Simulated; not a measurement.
# PbSe (Clausthalite) (Fm-3m): notebook, part 2 of 2

Earlier steps stand in the parts before.

**4. Single point, PBE, 26.95 Å³/atom (volume scaled by 0.94)**

Contents of input.yaml:

```yaml
crystal:
  lattice:
    - [0.0, 2.9981702236, 2.9981702236]
    - [2.9981702236, 0.0, 2.9981702236]
    - [2.9981702236, 2.9981702236, 0.0]
  atoms:
    - { symbol: Pb, position: [0.0, 0.0, 0.0] }
    - { symbol: Se, position: [0.5, 0.5, 0.5] }
hamiltonian:
  xc: pbe
  pseudopotentials: { kind: nc }
kpoints:
  mp_grid: { grid: [8, 8, 8] }
scf:
  occupations: { method: fermi_dirac, width: 0.05 }
output:
  forces: true
  stress: true
  eigenvalues: true
  write_density: true
  write_potential: true
  elf: true
  volumetric_format: npy
```

Potentials or basis: NC.

On the command line:

```console
> dft run input.yaml --threads 2 --pin off --max-ram 5120MiB --backend cpu --events-out ev --progress --plain --runs-dir out
```

It took 5.9 s on 2 threads of Arm Neoverse V1, shared host; peak memory 0.43 GiB.

The run converged. Its results:

| Property | Result |
| --- | --- |
| Free energy | -5554.7206 eV |
| Pressure | 6.4 GPa |
| Band gap on the k mesh | 0.06 eV, direct |

Caveat: spin-orbit coupling is left out, which as a rule narrows the gap of such compounds by several tenths of an eV.

**5. Single point, PBE, 27.52 Å³/atom (volume scaled by 0.96)**

Contents of input.yaml:

```yaml
crystal:
  lattice:
    - [0.0, 3.0192847941, 3.0192847941]
    - [3.0192847941, 0.0, 3.0192847941]
    - [3.0192847941, 3.0192847941, 0.0]
  atoms:
    - { symbol: Pb, position: [0.0, 0.0, 0.0] }
    - { symbol: Se, position: [0.5, 0.5, 0.5] }
hamiltonian:
  xc: pbe
  pseudopotentials: { kind: nc }
kpoints:
  mp_grid: { grid: [8, 8, 8] }
scf:
  occupations: { method: fermi_dirac, width: 0.05 }
output:
  forces: true
  stress: true
  eigenvalues: true
```

On the command line:

```console
> dft run input.yaml --threads 2 --pin off --max-ram 5120MiB --backend cpu --events-out ev --progress --plain --runs-dir out
```

It took 4.5 s on 2 threads of Arm Neoverse V1, shared host; peak memory 0.41 GiB.

It converged, with:

| Quantity | Value |
| --- | --- |
| Free energy | -5554.7611 eV |
| Pressure | 4.9 GPa |
| Band gap on the k mesh | 0.15 eV, direct |

Caveat: spin-orbit coupling is left out, which as a rule narrows the gap of such compounds by several tenths of an eV.

**6. Single point, PBE, 28.10 Å³/atom (volume scaled by 0.98)**

input.yaml: that of step 5 with these lines changed.

```diff
@@ -2,5 +2,5 @@
   lattice:
-    - [0.0, 3.0192847941, 3.0192847941]
-    - [3.0192847941, 0.0, 3.0192847941]
-    - [3.0192847941, 3.0192847941, 0.0]
+    - [0.0, 3.0401081059, 3.0401081059]
+    - [3.0401081059, 0.0, 3.0401081059]
+    - [3.0401081059, 3.0401081059, 0.0]
   atoms:
```

Potentials or basis: NC.

On the command line:

```console
> dft run input.yaml --threads 2 --pin off --max-ram 5120MiB --backend cpu --events-out ev --progress --plain --runs-dir out
```

Wall time 4.6 s (2 threads of Arm Neoverse V1, shared host); peak memory 0.41 GiB.

The run converged. Its results:

```yaml
Free_energy: -5554.7917 eV
Pressure: 3.6 GPa
Band_gap_on_the_k_mesh: 0.22 eV, direct
```

Caveat: spin-orbit coupling is left out, which as a rule narrows the gap of such compounds by several tenths of an eV.

**7. Single point, PBE, 28.67 Å³/atom**

input.yaml: that of step 6 with these lines changed.

```diff
@@ -2,5 +2,5 @@
   lattice:
-    - [0.0, 3.0401081059, 3.0401081059]
-    - [3.0401081059, 0.0, 3.0401081059]
-    - [3.0401081059, 3.0401081059, 0.0]
+    - [0.0, 3.06065, 3.06065]
+    - [3.06065, 0.0, 3.06065]
+    - [3.06065, 3.06065, 0.0]
   atoms:
@@ -19 +19,5 @@
   eigenvalues: true
+  write_density: true
+  write_potential: true
+  elf: true
+  volumetric_format: npy
```

On the command line:

```console
> dft run input.yaml --threads 2 --pin off --max-ram 5120MiB --backend cpu --events-out ev --progress --plain --runs-dir out
```

Wall time 5.4 s (2 threads of Arm Neoverse V1, shared host); peak memory 0.45 GiB.

Results (log left out):

```yaml
Free_energy: -5554.8133 eV
Pressure: 2.4 GPa
Band_gap_on_the_k_mesh: 0.29 eV, direct
```

Caveat: spin-orbit coupling is left out, which as a rule narrows the gap of such compounds by several tenths of an eV.

**8. Single point, PBE, 29.24 Å³/atom (volume scaled by 1.02)**

Contents of input.yaml:

```yaml
crystal:
  lattice:
    - [0.0, 3.080919796, 3.080919796]
    - [3.080919796, 0.0, 3.080919796]
    - [3.080919796, 3.080919796, 0.0]
  atoms:
    - { symbol: Pb, position: [0.0, 0.0, 0.0] }
    - { symbol: Se, position: [0.5, 0.5, 0.5] }
hamiltonian:
  xc: pbe
  pseudopotentials: { kind: nc }
kpoints:
  mp_grid: { grid: [8, 8, 8] }
scf:
  occupations: { method: fermi_dirac, width: 0.05 }
output:
  forces: true
  stress: true
  eigenvalues: true
```

On the command line:

```console
> dft run input.yaml --threads 2 --pin off --max-ram 5120MiB --backend cpu --events-out ev --progress --plain --runs-dir out
```

Wall time 4.5 s (2 threads of Arm Neoverse V1, shared host); peak memory 0.43 GiB.

Results (log left out):

```yaml
Free_energy: -5554.8267 eV
Pressure: 1.3 GPa
Band_gap_on_the_k_mesh: 0.36 eV, direct
```

Caveat: spin-orbit coupling is left out, which as a rule narrows the gap of such compounds by several tenths of an eV.

**9. Single point, PBE, 29.82 Å³/atom (volume scaled by 1.04)**

input.yaml: that of step 8 with these lines changed.

```diff
@@ -2,5 +2,5 @@
   lattice:
-    - [0.0, 3.080919796, 3.080919796]
-    - [3.080919796, 0.0, 3.080919796]
-    - [3.080919796, 3.080919796, 0.0]
+    - [0.0, 3.1009263293, 3.1009263293]
+    - [3.1009263293, 0.0, 3.1009263293]
+    - [3.1009263293, 3.1009263293, 0.0]
   atoms:
```

Potentials or basis: NC.

On the command line:

```console
> dft run input.yaml --threads 2 --pin off --max-ram 5120MiB --backend cpu --events-out ev --progress --plain --runs-dir out
```

It took 4.5 s on 2 threads of Arm Neoverse V1, shared host; peak memory 0.43 GiB.

It converged, with:

```yaml
Free_energy: -5554.8328 eV
Pressure: 0.4 GPa
Band_gap_on_the_k_mesh: 0.41 eV, direct
```

Caveat: spin-orbit coupling is left out, which as a rule narrows the gap of such compounds by several tenths of an eV.

**10. Single point, PBE, 30.39 Å³/atom (volume scaled by 1.06)**

input.yaml: that of step 9 with these lines changed.

```diff
@@ -2,5 +2,5 @@
   lattice:
-    - [0.0, 3.1009263293, 3.1009263293]
-    - [3.1009263293, 0.0, 3.1009263293]
-    - [3.1009263293, 3.1009263293, 0.0]
+    - [0.0, 3.1206779849, 3.1206779849]
+    - [3.1206779849, 0.0, 3.1206779849]
+    - [3.1206779849, 3.1206779849, 0.0]
   atoms:
@@ -19 +19,5 @@
   eigenvalues: true
+  write_density: true
+  write_potential: true
+  elf: true
+  volumetric_format: npy
```

On the command line:

```console
> dft run input.yaml --threads 2 --pin off --max-ram 5120MiB --backend cpu --events-out ev --progress --plain --runs-dir out
```

Wall time 6.8 s (2 threads of Arm Neoverse V1, shared host); peak memory 0.45 GiB.

The run converged. Its results:

- Free energy: -5554.8322 eV
- Pressure: -0.5 GPa
- Band gap on the k mesh: 0.47 eV, direct

Caveat: spin-orbit coupling is left out, which as a rule narrows the gap of such compounds by several tenths of an eV.

**11. Equation of state, PBE**

Potentials or basis: NC.

This step only gathers the single runs of the series.

Results:

- Equilibrium volume: 30.05 Å³/atom
- Bulk modulus: 47 GPa
- Pressure derivative of the bulk modulus: 4.2

Energy against volume, from the lowest point:
```
volume (Å³/atom)  energy (meV/atom)
          26.951              56.10
          27.524              35.83
          28.097              20.52
          28.671               9.73
          29.244               3.02
          29.818               0.00
          30.391               0.30
```

The run has no spin-orbit coupling, so splittings on Pb are missing.

**12. Overview**

| task | level | potentials or basis | cutoff (eV) | points for each segment of the path | gap on the mesh (eV) | pressure (GPa) |
| --- | --- | --- | --- | --- | --- | --- |
| band structure | exchange-only PBE | built-in PAW | 420 | 14 | 0.42 | 11.4 |
| band structure | PBE | built-in PAW polarizable | 420 | 14 | 0.29 | 2.4 |
| equation of state | PBE | NC | 1170 | - | - | - |

Alike in all rows: no spin polarisation; cell as given; k mesh 8 × 8 × 8; smearing fermi-dirac 0.05 eV.

Caveats: spin-orbit coupling is left out, which as a rule narrows the gap of such compounds by several tenths of an eV (some runs); the PAW data sets come from PBE, with cores solved anew for the run's functional, which leaves a small shift of forces and pressure (some runs).

Total energies depend on the potentials used, so only differences within one code and one set of settings carry meaning.

**13. How close it comes**

Step 2. Measured gap of PbSe: 0.28 eV (direct; 300 K; a printed reference work, monograph). This calculation gives 0.42 eV (+0.14 eV). 2 values of this kind are on record (0.15 to 0.28 eV); this one was drawn at random. Spin-orbit coupling on Pb, Se is left out. The value is that of exchange-only PBE, without temperature or zero-point motion.

Step 3. A measured gap of PbSe is 0.28 eV (direct; 300 K; a printed reference work, monograph); the calculated 0.29 eV misses it by +0.01 eV. 2 values of this kind are on record (0.15 to 0.28 eV); this one was drawn at random. Spin-orbit coupling on Pb, Se is left out. The value is that of PBE, without temperature or zero-point motion.

Step 11. The cell as given is a measured one (28.67 Å³/atom); PBE puts the equilibrium volume +4.8 % from it, thermal expansion not counted.
